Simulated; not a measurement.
**Ba2N: stress in a strained cell**

Aim: deform Ba2N (equal xx and yy strain of +2 %) and compute stress, forces and field gradients with LAPW, PAW and all-electron datasets made for the crystal.

Method: DFT LDA, scalar-relativistic.

## Step 1: Starting point

The structure is trigonal, space group R-3m (No. 166). Conventional cell: a = 3.991 Å, b = 3.991 Å, c = 22.079 Å, α = 90.00°, β = 90.00°, γ = 120.00°. Ba (site symmetry 3m) has 3 N at 2.73 Å as nearest neighbours. Around N (site symmetry -3m) lie 6 Ba at 2.73 Å.

Structure file:

```
CELL_PARAMETERS angstrom
1.99540 1.15204 7.35967
-1.99540 1.15204 7.35967
0.00000 -2.30409 7.35967
ATOMIC_POSITIONS crystal
Ba 0.26690 0.26690 0.26690
Ba 0.73310 0.73310 0.73310
N 0.00000 0.00000 0.00000
```

Atoms are numbered in the order of the input: Ba1, Ba2, N3.

## Step 2: After the deformation

Space group R-3m before, R-3m after.

## Step 3: All-electron LAPW

File input.yaml:

```yaml
crystal:
  lattice:
    - [2.0353070766, 1.1750850886, 7.35967]
    - [-2.0353070766, 1.1750850886, 7.35967]
    - [0.0, -2.3501701771, 7.35967]
  atoms:
    - { symbol: Ba, position: [0.2669, 0.2669, 0.2669] }
    - { symbol: Ba, position: [0.7331, 0.7331, 0.7331] }
    - { symbol: "N", position: [0.0, 0.0, 0.0] }
kpoints:
  mp_grid: { grid: [9, 9, 9] }
  band_path:
    path:
      - [0.0, 0.0, 0.0]
      - [0.5, 0.5, 0.5]
      - [0.8163379608, 0.1836620392, 0.5]
      - [0.5, -0.1836620392, 0.1836620392]
      - [0.5, 0.0, 0.0]
      - [0.0, 0.0, 0.0]
      - [0.3418310196, -0.3418310196, 0.0]
      - [0.6581689804, 0.0, 0.3418310196]
      - [0.5, 0.0, 0.5]
    npoints: 5
scf:
  occupations: { method: fermi_dirac, width: 0.02 }
hamiltonian:
  xc: lda
  pseudopotentials: { kind: all_electron, lapw: { basis_error: 0.001 } }
output:
  forces: true
  stress: true
  eigenvalues: true
```

Run with:

```
> dft run input.yaml --threads 1 --pin off --max-ram 4096MiB --backend cpu --events-out ev --progress --plain --runs-dir out
```

Output (excerpt; [...] marks lines left out):

```text
LAPW: plane waves up to 6.995 Å⁻¹, error target 1.0e-3 eV per atom; small_component_spin mean_spin; N in spheres of 1.289 Å, 5 of its electrons in bands, Dirac shells []; Ba in spheres of 1.481 Å, 28 of its electrons in bands, Dirac shells []
[...]
Pseudopotentials: kind: all_electron
Pseudopotential: Ba, LAPW, valence charge 28, Koelling and Harmon's equation, gaussian nucleus
Pseudopotential: N, LAPW, valence charge 5, Koelling and Harmon's equation, gaussian nucleus
Functional definition: SPW92
[...]
Crystal: 3 atoms, lattice volume = 105.611 Å³
Basis set: ecut = 186.42643020771388 eV, 611 PW (Γ), FFT grids on a1−a3, a2−a3, a3, exchange–correlation at level 2
Bands: 37, of which v1, the nominal top of the filled ones, is band 31 counted from 1 (30 counted from 0)
Symmetry: 12 space group operations
Space group: R-3m (ITA 166), of the structure as read, at distance tolerance 4.7e-5 Å
k-points: 85 of 729
[...]
SCF iter   1: F=—  HF=-443892.555230 eV  |F-HF|=—  |Δ(HF+E_count)|=         —  Δρ=6.11e-2  dr2=1.73e1  ethr=2.84e-2  ⟨swp⟩=2.0  Hψ=20495  notcnv=0
[...]
the basis was enlarged: its passes take 5.6 MiB over the memory plan, 1 of 1 planned eigensolver slots
[...]
SCF iter  12: F=-443886.642597 eV  HF=-443886.642597 eV  |F-HF|=8.73e-10  |Δ(HF+E_count)|=   8.57e-8  Δρ=1.36e-6  dr2=3.56e-9  ethr=2.64e-10  ⟨swp⟩=3.0  Hψ=10424  notcnv=0
[...]
NSCF: frozen V_eff on 41 k-points
SCF converged after 12 iterations
Free energy (F): -443886.642597 eV
[...]
E sigma→0 (E₀):  -443886.641753 eV
Entropy (-TS):   -0.001687 eV (-0.562 meV/atom)
Fermi energy:    9.763996 eV
[...]
--- Forces (eV/Å), atoms counted from 1 ---
  atom   1  Ba     0.00000000     0.00000000     0.35987901
  atom   2  Ba     0.00000000    -0.00000000    -0.35987901
  atom   3  N      0.00000000     0.00000000     0.00000000
[...]
--- Stress (GPa, compression-positive) ---
       -3.717465       0.000000       0.000000
        0.000000      -3.717465       0.000000
        0.000000       0.000000      -1.584721
  P = ⅓ Tr σ = -3.0066 GPa (-30.066 kbar)
--- Band table (eV; the first three rows and the last of 85) ---
[...]
```

Run time: 60 s. Hardware: 1 thread of Arm Neoverse V2, shared host; peak memory 0.53 GiB.

In short: pressure -3.01 GPa; no gap; largest force 0.360 eV/Å.

## Step 4: PAW with frozen cores

File input.yaml:

```yaml
crystal:
  lattice:
    - [2.0353070766, 1.1750850886, 7.35967]
    - [-2.0353070766, 1.1750850886, 7.35967]
    - [0.0, -2.3501701771, 7.35967]
  atoms:
    - { symbol: Ba, position: [0.2669, 0.2669, 0.2669] }
    - { symbol: Ba, position: [0.7331, 0.7331, 0.7331] }
    - { symbol: "N", position: [0.0, 0.0, 0.0] }
kpoints:
  mp_grid: { grid: [9, 9, 9] }
scf:
  occupations: { method: fermi_dirac, width: 0.02 }
hamiltonian:
  xc: lda
  pseudopotentials: { kind: paw }
output:
  forces: true
  stress: true
  eigenvalues: true
  efg: { contact_densities: true }
```

Run with:

```
> dft run input.yaml --threads 1 --pin off --max-ram 4096MiB --backend cpu --events-out ev --progress --plain --runs-dir out
```

Output:

```text
basis.fft_grid_basis auto: the FFT boxes are laid along the combinations [[1, 0, -1], [0, 1, -1], [0, 0, 1]] of the cell's own vectors, 4.071, 4.071 and 7.726 Å long. The dense box has 30×30×54 points. Along the cell's own vectors, as sized, it would have 54×54×54, 3.24 times as many. Of the 12 symmetry operations that the crystal satisfies within crystal.symmetry.tolerance (time reversal apart; of a slab, those that keep its plane) the dense box along the cell's own vectors carries 12, and the one as laid loses 8 of those. basis.fft_grid_basis: typed keeps the cell's own vectors: state it where this run's energies or levels are differenced outside the engine with another run's, or held beside a run that keeps those vectors.
Ba: output.efg is read without spin–orbit coupling, which moves field gradients at and beside such atoms by some per cent and up to a factor of two; PAW files take it under magnetization.noncollinear and magnetization.spin_orbit
Engine: dft
Pseudopotentials: kind: paw
Pseudopotential: Ba, paw, valence charge 10, recommended cutoff 420 eV (normal)
Pseudopotential: N, paw, valence charge 5, recommended cutoff 420 eV (normal)
[... 1 set-up line as earlier in the session ...]
  exchange = slater_x
  correlation = pw_c
Crystal: 3 atoms, lattice volume = 105.611 Å³
Basis set: ecut = 420 eV, 2041 PW (Γ), FFT grids on a1−a3, a2−a3, a3
Bands: 17, of which v1, the nominal top of the filled ones, is band 13 counted from 1 (12 counted from 0)
[... 2 set-up lines as earlier in the session ...]
k-points: 85 of 729
Non-local potential: Ba, projectors of the file, l = 0: 3, l = 1: 2, l = 2: 2, l = 3: 2
Non-local potential: N, projectors of the file, l = 0: 2, l = 1: 2, l = 2: 1
PAW form: soft (Blöchl's): semilocal exchange-correlation on the pseudo side does not see the compensation charge
PAW frozen core: Ba, regenerated for the run's functional, and the local potential with it (the file was generated under x = pbe(κ = 0.804, μ = 0.2195149727645171), c = pbe(β = 0.06672455060314922))
PAW frozen core: N, regenerated for the run's functional, and the local potential with it (the file was generated under x = pbe(κ = 0.804, μ = 0.2195149727645171), c = pbe(β = 0.06672455060314922))
PAW one-centre angular grid: Ba, 194 points (default); XC on 64 Gauss nodes
PAW one-centre angular grid: N, 110 points (default); XC on 64 Gauss nodes
Initial density: superposition of atomic densities (neutral atoms: chi_scale 0, normalization atom), corrected by the library's trained network
Initial wavefunctions: pseudopotential atomic-orbital guess
Functional: x = slater, c = lda
SCF iter   1: F=—  HF=-11934.649209 eV  |F-HF|=—  |Δ(HF+E_count)|=         —  Δρ=1.07e-2  dr2=2.06e-1  ethr=1.77e-3  ⟨swp⟩=7.7  Hψ=9348  notcnv=0
preconditioner: auto → Kerker (q_TF=auto, 2.146 Å⁻¹)  [metal: Δε(μ)=0.042 eV  Ē_g=10.847 eV  σ=0.020 eV  W_gap=0.48  n_scr=22 (ndim 8)  ℏωp=16.6 eV  f_vac=0.000  D(μ)=1.31/eV (n_scr^D=2)]
SCF iter   2: F=—  HF=-11934.622533 eV  |F-HF|=—  |Δ(HF+E_count)|=   2.67e-2  Δρ=5.74e-3  dr2=2.77e-2  ethr=8.25e-4  ⟨swp⟩=2.5  Hψ=2861  notcnv=0  defer=4
SCF iter   3: F=—  HF=-11934.617536 eV  |F-HF|=—  |Δ(HF+E_count)|=   5.00e-3  Δρ=1.61e-3  dr2=2.81e-3  ethr=1.11e-4  ⟨swp⟩=2.2  Hψ=2180  notcnv=0  defer=4
SCF iter   4: F=—  HF=-11934.617112 eV  |F-HF|=—  |Δ(HF+E_count)|=   4.24e-4  Δρ=2.91e-4  dr2=1.93e-4  ethr=1.12e-5  ⟨swp⟩=3.0  Hψ=2184  notcnv=0  defer=4
SCF iter   5: F=—  HF=-11934.617116 eV  |F-HF|=—  |Δ(HF+E_count)|=   4.48e-6  Δρ=8.24e-5  dr2=1.29e-5  ethr=7.70e-7  ⟨swp⟩=1.9  Hψ=1594  notcnv=0  defer=4
SCF iter   6: F=—  HF=-11934.617119 eV  |F-HF|=—  |Δ(HF+E_count)|=   2.60e-6  Δρ=2.16e-5  dr2=1.02e-6  ethr=5.16e-8  ⟨swp⟩=2.6  Hψ=2317  notcnv=0  defer=4
SCF iter   7: F=-11934.617119 eV  HF=-11934.617119 eV  |F-HF|=3.68e-8  |Δ(HF+E_count)|=   4.22e-8  Δρ=5.00e-6  dr2=8.09e-8  ethr=4.00e-10  ⟨swp⟩=6.5  Hψ=7588  notcnv=0
SCF 1 converged in 7 iterations: F = -11934.617119 eV  dr2 = 8.09e-8
SCF converged after 7 iterations
Free energy (F): -11934.617119 eV
Harris-Foulkes:  -11934.617119 eV  (|F-HF|=3.68e-8)
Internal energy: -11934.615431 eV  (E = F + TS)
E sigma→0 (E₀):  -11934.616275 eV
Entropy (-TS):   -0.001688 eV (-0.563 meV/atom)
Fermi energy:    7.555266 eV
--- Per-component energies (eV) ---
  E_band       = -118.947649
  E_kinetic    = 464.008918
  E_local      = -1202.870064  (includes V_loc(G=0)·N_el)
  E_nonlocal   = 167.690224
  E_hartree    = 447.733360
  E_xc         = -392.585603
  E_vxc        = -346.901940  (∫ρ·V_xc dr)
  E_paw        = -10232.680248  (= ΣΔE_a)
  E_vpaw       = -96.334215  (= ΣTr[D̂ρ^β])
  E_aug_tail   = 0.000080  (compensation charges beyond the density's cutoff)
  E_ewald      = -1186.557175
  E_core_change = 0.645075  (= ΣΔE_core)
  E_smearing   = -0.001688  (= −TS)
  E_closure    = -0.000000  (closes the sum)
  Σ components = -11934.617119   (vs F -11934.617119, Δ=0.00e0)
--- Forces (eV/Å), atoms counted from 1 ---
  atom   1  Ba    -0.00000000     0.00000000     0.36076074
  atom   2  Ba     0.00000000    -0.00000000    -0.36076074
  atom   3  N      0.00000000     0.00000000     0.00000000
  max |Σ_I F_I| component: 5.55e-17 eV/Å
--- Stress (GPa, compression-positive) ---
       -3.723290       0.000000       0.000000
        0.000000      -3.723290       0.000000
        0.000000       0.000000      -1.591928
  P = ⅓ Tr σ = -3.0128 GPa (-30.128 kbar)
--- PAW observables at the nuclei: V_zz in 10²¹ V/m², potentials from the cell's mean, atoms counted from 1 ---
  atom   1  Ba V_zz =    -3.968729   η = 0.0000   by run symmetry: allowed
            electrostatic potential = -9622.264612 V   contact ρ = 2057521.320439 e/Å³
  atom   2  Ba V_zz =    -3.968729   η = 0.0000   by run symmetry: allowed
            electrostatic potential = -9622.264612 V   contact ρ = 2057521.320439 e/Å³
  atom   3  N  V_zz =    +0.206298   η = 0.0000   by run symmetry: allowed
            electrostatic potential = -515.948418 V   contact ρ = 1393.957935 e/Å³
--- Band table (eV; the first three rows and the last of 85) ---
  k-point 0: bands = ["-20.6646", "-20.4902", "-6.9699", "-5.4428", "-5.4428", "-5.3283", "-5.3087", "-5.3087", "-3.5039", "4.6971", "5.4939", "5.4939", "5.9598", "9.3215", "9.4101", "9.8192", "9.8192"]
  k-point 1: bands = ["-20.6486", "-20.4837", "-6.9496", "-5.6105", "-5.4882", "-5.4441", "-5.3156", "-5.3062", "-3.4321", "4.8935", "5.2480", "5.5542", "6.4454", "8.9330", "9.4621", "9.7407", "9.9746"]
  k-point 2: bands = ["-20.6065", "-20.4687", "-6.9333", "-5.9457", "-5.6631", "-5.5877", "-5.3462", "-5.3245", "-3.3522", "5.0653", "5.4896", "5.6868", "6.9790", "8.3854", "9.2841", "9.8921", "10.3242"]
  k-point 84: bands = ["-20.6442", "-20.4884", "-6.9005", "-5.6357", "-5.4865", "-5.4419", "-5.3746", "-5.3175", "-3.3961", "4.7993", "5.4482", "5.5580", "6.8335", "8.2257", "8.8988", "10.1072", "10.1661"]
```

Wall time 9.7 s (1 thread of Arm Neoverse V2, shared host); peak memory 0.46 GiB.

Read from it: pressure -3.01 GPa; no gap; largest force 0.361 eV/Å; Vzz Ba1 -3.97 (η = 0.00), N3 0.21 (η = 0.00) (10²¹ V/m²).

## Step 5: Datasets made for this crystal

Edit input.yaml of step 4 so:

```diff
@@ -15,3 +15,3 @@
   xc: lda
-  pseudopotentials: { kind: paw }
+  pseudopotentials: { kind: all_electron, datasets: crystal }
 output:
```

Run with:

```
> dft run input.yaml --threads 1 --pin off --max-ram 4096MiB --backend cpu --events-out ev --progress --plain --runs-dir out
```

Output:

```text
basis.fft_grid_basis auto: the FFT boxes are laid along the combinations [[1, 0, -1], [0, 1, -1], [0, 0, 1]] of the cell's own vectors, 4.071, 4.071 and 7.726 Å long. The dense box has 20×20×40 points. Along the cell's own vectors, as sized, it would have 40×40×40, 4.00 times as many. Of the 12 symmetry operations that the crystal satisfies within crystal.symmetry.tolerance (time reversal apart; of a slab, those that keep its plane) the dense box along the cell's own vectors carries 12, and the one as laid loses 8 of those. basis.fft_grid_basis: typed keeps the cell's own vectors: state it where this run's energies or levels are differenced outside the engine with another run's, or held beside a run that keeps those vectors.
hamiltonian.pseudopotentials.datasets: crystal makes datasets for this crystal and solves the spheres of its atoms anew in each pass: cutoff 220.0 eV, the density's 880.0 eV; for an error of 0.50 meV an atom under PBE, 1.5 meV for the cell; an energy difference from a run of another recipe may be off by several times the error for the cell, under r2SCAN by more, where some 0.1 meV an atom stays at smaller errors; N in spheres of 1.376 Å, 5 of its electrons in bands; Ba in spheres of 1.376 Å, 10 of its electrons in bands
Ba: output.efg is read without spin–orbit coupling, which moves field gradients at and beside such atoms by some per cent and up to a factor of two; PAW files take it under magnetization.noncollinear and magnetization.spin_orbit
[... 2 set-up lines as earlier in the session ...]
Pseudopotential: Ba, paw, valence charge 10, recommended cutoff 220 eV (normal), Koelling and Harmon's equation, gaussian nucleus
Pseudopotential: N, paw, valence charge 5, recommended cutoff 220 eV (normal), Koelling and Harmon's equation, gaussian nucleus
[... 3 set-up lines as earlier in the session ...]
Crystal: 3 atoms, lattice volume = 105.611 Å³
Basis set: ecut = 220 eV, 785 PW (Γ), FFT grids on a1−a3, a2−a3, a3
Bands: 17, of which v1, the nominal top of the filled ones, is band 13 counted from 1 (12 counted from 0)
[... 2 set-up lines as earlier in the session ...]
k-points: 85 of 729
Non-local potential: Ba, projectors of the file, l = 0: 2, l = 1: 2, l = 2: 2, l = 3: 2
Non-local potential: N, projectors of the file, l = 0: 2, l = 1: 2
[... 1 set-up line as earlier in the session ...]
PAW one-centre angular grid: Ba, 194 points (default); XC on its mesh's 1851 points in the sphere
PAW one-centre angular grid: N, 110 points (default); XC on its mesh's 2063 points in the sphere
Initial density: superposition of atomic densities (neutral atoms: chi_scale 0, normalization atom)
[... 2 set-up lines as earlier in the session ...]
iter 1 solved again at ethr=1.00e-1 eV; its pass at ethr=1.00e-1 eV (dr2=2.64e1 eV) is discarded
SCF iter   1: F=—  HF=-443892.342659 eV  |F-HF|=—  |Δ(HF+E_count)|=         —  Δρ=9.75e-2  dr2=2.71e1  ethr=1.00e-1  ⟨swp⟩=2.1  Hψ=8323  notcnv=0
preconditioner: auto → Kerker (q_TF=auto, 2.146 Å⁻¹)  [metal: Δε(μ)=0.014 eV  Ē_g=11.758 eV  σ=0.020 eV  W_gap=0.18  n_scr=22 (ndim 8)  ℏωp=15.7 eV  f_vac=0.000  D(μ)=3.31/eV (n_scr^D=28)]
SCF iter   2: F=—  HF=-443888.053446 eV  |F-HF|=—  |Δ(HF+E_count)|=    4.29e0  Δρ=3.47e-2  dr2=4.68e0  ethr=1.00e-1  ⟨swp⟩=3.1  Hψ=3299  notcnv=0  defer=3
SCF iter   3: F=—  HF=-443887.302007 eV  |F-HF|=—  |Δ(HF+E_count)|=   7.51e-1  Δρ=2.10e-2  dr2=3.39e0  ethr=1.87e-2  ⟨swp⟩=3.4  Hψ=3253  notcnv=0  defer=11
iter 4 solved again at ethr=1.22e-3 eV; its pass at ethr=1.35e-2 eV (dr2=3.06e-1 eV) is discarded
SCF iter   4: F=—  HF=-443886.672951 eV  |F-HF|=—  |Δ(HF+E_count)|=   6.29e-1  Δρ=1.46e-2  dr2=3.07e-1  ethr=1.22e-3  ⟨swp⟩=3.5  Hψ=7444  notcnv=0  defer=26
SCF iter   5: F=—  HF=-443886.656136 eV  |F-HF|=—  |Δ(HF+E_count)|=   1.68e-2  Δρ=3.27e-3  dr2=6.86e-2  ethr=1.22e-3  ⟨swp⟩=3.1  Hψ=3269  notcnv=0  defer=8
SCF iter   6: F=—  HF=-443886.645741 eV  |F-HF|=—  |Δ(HF+E_count)|=   1.04e-2  Δρ=2.55e-3  dr2=2.63e-2  ethr=2.74e-4  ⟨swp⟩=3.5  Hψ=3142  notcnv=0  defer=31
SCF iter   7: F=—  HF=-443886.643462 eV  |F-HF|=—  |Δ(HF+E_count)|=   2.28e-3  Δρ=8.72e-4  dr2=1.82e-3  ethr=1.05e-4  ⟨swp⟩=4.4  Hψ=3646  notcnv=0  defer=35
SCF iter   8: F=—  HF=-443886.643595 eV  |F-HF|=—  |Δ(HF+E_count)|=   1.33e-4  Δρ=2.86e-4  dr2=1.11e-4  ethr=7.29e-6  ⟨swp⟩=4.4  Hψ=4524  notcnv=0  defer=24
SCF iter   9: F=—  HF=-443886.643589 eV  |F-HF|=—  |Δ(HF+E_count)|=   5.78e-6  Δρ=1.03e-4  dr2=2.01e-5  ethr=4.44e-7  ⟨swp⟩=4.1  Hψ=3479  notcnv=0  defer=9
SCF iter  10: F=—  HF=-443886.643587 eV  |F-HF|=—  |Δ(HF+E_count)|=   2.31e-6  Δρ=5.54e-5  dr2=5.50e-6  ethr=8.05e-8  ⟨swp⟩=2.6  Hψ=2612  notcnv=0  defer=4
SCF iter  11: F=—  HF=-443886.643587 eV  |F-HF|=—  |Δ(HF+E_count)|=   8.92e-8  Δρ=3.08e-5  dr2=2.11e-6  ethr=2.20e-8  ⟨swp⟩=4.0  Hψ=3140  notcnv=0  defer=3
SCF iter  12: F=—  HF=-443886.643587 eV  |F-HF|=—  |Δ(HF+E_count)|=   3.12e-7  Δρ=2.02e-5  dr2=1.01e-6  ethr=8.46e-9  ⟨swp⟩=2.1  Hψ=2545  notcnv=0  defer=2
SCF iter  13: F=—  HF=-443886.643586 eV  |F-HF|=—  |Δ(HF+E_count)|=   1.08e-7  Δρ=5.72e-6  dr2=6.55e-8  ethr=4.05e-9  ⟨swp⟩=3.2  Hψ=2854  notcnv=0  defer=1
SCF iter  14: F=-443886.643598 eV  HF=-443886.643598 eV  |F-HF|=7.45e-9  |Δ(HF+E_count)|=   1.14e-5  Δρ=1.02e-5  dr2=1.77e-8  ethr=2.62e-10  ⟨swp⟩=4.4  Hψ=4756  notcnv=0  defer=1
SCF 1 converged in 14 iterations: F = -443886.643600 eV  dr2 = 1.77e-8
  Residual-converged pass: ⟨swp⟩=4.8  Hψ=4486  notcnv=0  max |occ|·‖R‖ = 6.4e-6 eV (tolerance 6.5e-6 eV)  dr2=1.78e-8  dr2_onsite=4.80e-9  max |Δocc| = 4.9e-9
SCF converged after 14 iterations
Free energy (F): -443886.643600 eV
Harris-Foulkes:  -443886.643600 eV  (|F-HF|=7.45e-9)
Internal energy: -443886.641913 eV  (E = F + TS)
E sigma→0 (E₀):  -443886.642757 eV
Entropy (-TS):   -0.001687 eV (-0.562 meV/atom)
Past the cutoff: the bands carry plane waves up to 1.75 times it, of which those up to 1.5 times it add -0.000253 eV an atom, each by itself; the spheres take 0.000085 eV an atom off the energy for waves past 1.75 times it
By the cutoff:   a pressure is off by up to 0.004 GPa (1.2 times the spheres' own share and the shells' term, over an atom's volume, and 0.004 GPa: a bound that held against runs at twice the plane waves)
Past the cutoffs: a stress includes 0.0001 GPa for waves and charges beyond them, in addition to the slope of what the spheres take
In the spheres:  the bands' charges fall short by 1.3e-6 e at most (sound up to 1e-3)
Fermi energy:    9.763990 eV
--- Per-component energies (eV) ---
  The terms above E_closure are by the made datasets' own strengths, without shells solved beside the bands.
--- Forces (eV/Å), atoms counted from 1 ---
  atom   1  Ba     0.00000000     0.00000000     0.35971123
  atom   2  Ba     0.00000000    -0.00000000    -0.35971123
  atom   3  N      0.00000000     0.00000000    -0.00000000
  max |Σ_I F_I| component: 5.55e-17 eV/Å
--- Stress (GPa, compression-positive) ---
       -3.720226       0.000000       0.000000
        0.000000      -3.720226       0.000000
        0.000000       0.000000      -1.586930
  P = ⅓ Tr σ = -3.0091 GPa (-30.091 kbar)
--- PAW observables at the nuclei: V_zz in 10²¹ V/m², potentials from the cell's mean, atoms counted from 1 ---
  atom   1  Ba V_zz =    -4.024780   η = 0.0000   by run symmetry: allowed
            electrostatic potential = -9617.276328 V   contact ρ = 2057106.753317 e/Å³
  atom   2  Ba V_zz =    -4.024780   η = 0.0000   by run symmetry: allowed
            electrostatic potential = -9617.276328 V   contact ρ = 2057106.753317 e/Å³
  atom   3  N  V_zz =    +0.208971   η = 0.0000   by run symmetry: allowed
            electrostatic potential = -513.928074 V   contact ρ = 1394.214477 e/Å³
--- Band table (eV; the first three rows and the last of 85) ---
  k-point 0: bands = ["-18.4544", "-18.2800", "-4.7605", "-3.2337", "-3.2337", "-3.1195", "-3.0994", "-3.0994", "-1.2935", "6.9057", "7.7023", "7.7023", "8.1692", "11.5306", "11.6192"]
  k-point 1: bands = ["-18.4384", "-18.2735", "-4.7403", "-3.4014", "-3.2790", "-3.2348", "-3.1063", "-3.0974", "-1.2217", "7.1021", "7.4566", "7.7626", "8.6545", "11.1417", "11.6711"]
  k-point 2: bands = ["-18.3963", "-18.2584", "-4.7238", "-3.7367", "-3.4539", "-3.3785", "-3.1369", "-3.1157", "-1.1418", "7.2739", "7.6983", "7.8952", "9.1880", "10.5940", "11.4929"]
  k-point 84: bands = ["-18.4340", "-18.2782", "-4.6911", "-3.4267", "-3.2773", "-3.2327", "-3.1656", "-3.1082", "-1.1858", "7.0080", "7.6567", "7.7665", "9.0424", "10.4352", "11.1076"]
```

Wall time 22 s (1 thread of Arm Neoverse V2, shared host); peak memory 0.71 GiB.

Read from it: pressure -3.01 GPa; no gap; largest force 0.360 eV/Å; Vzz Ba1 -4.02 (η = 0.00), N3 0.21 (η = 0.00) (10²¹ V/m²).

## Step 6: Stress and forces compared

Stress (GPa, compression positive):

| method | xx | yy | zz | yz | xz | xy |
| --- | --- | --- | --- | --- | --- | --- |
| LAPW | -3.72 | -3.72 | -1.58 | 0.00 | 0.00 | 0.00 |
| PAW | -3.72 | -3.72 | -1.59 | 0.00 | 0.00 | 0.00 |
| crystal datasets | -3.72 | -3.72 | -1.59 | 0.00 | 0.00 | 0.00 |

Forces (eV/Å):

| atom | LAPW x | LAPW y | LAPW z | PAW x | PAW y | PAW z | crystal datasets x | crystal datasets y | crystal datasets z |
| --- | --- | --- | --- | --- | --- | --- | --- | --- | --- |
| Ba1 | 0.000 | 0.000 | 0.360 | 0.000 | 0.000 | 0.361 | 0.000 | 0.000 | 0.360 |
| Ba2 | 0.000 | 0.000 | -0.360 | 0.000 | 0.000 | -0.361 | 0.000 | 0.000 | -0.360 |
| N3 | 0.000 | 0.000 | 0.000 | 0.000 | 0.000 | 0.000 | 0.000 | 0.000 | 0.000 |

| method | pressure (GPa) | largest force (eV/Å) | Vzz Ba1 (10²¹ V/m²) | Vzz N3 (10²¹ V/m²) | SCF cycles, all passes |
| --- | --- | --- | --- | --- | --- |
| LAPW | -3.01 | 0.360 | – | – | 12 |
| PAW | -3.01 | 0.361 | -3.97 | 0.21 | 7 |
| crystal datasets | -3.01 | 0.360 | -4.02 | 0.21 | 14 |

## Step 7: What came out

| quantity | value |
| --- | --- |
| pressure | LAPW -3.01, PAW -3.01, crystal datasets -3.01 GPa |
| largest shear or deviatoric stress (LAPW) | 1.42 GPa |

The largest part of the stress beyond the pressure is 1.42 GPa in size, in the zz component; the atoms are carried along and not relaxed. No run of the undeformed cell stands beside it, so the pressure holds what the given cell had before the change. PAW: stress within 0.01 GPa of LAPW, forces within 1 meV/Å. Crystal datasets: stress within 0.01 GPa of LAPW, forces within 1 meV/Å. Spin-orbit coupling is left out, though the cell holds Ba; in elements this heavy it can shift bands and gaps by tenths of an eV.
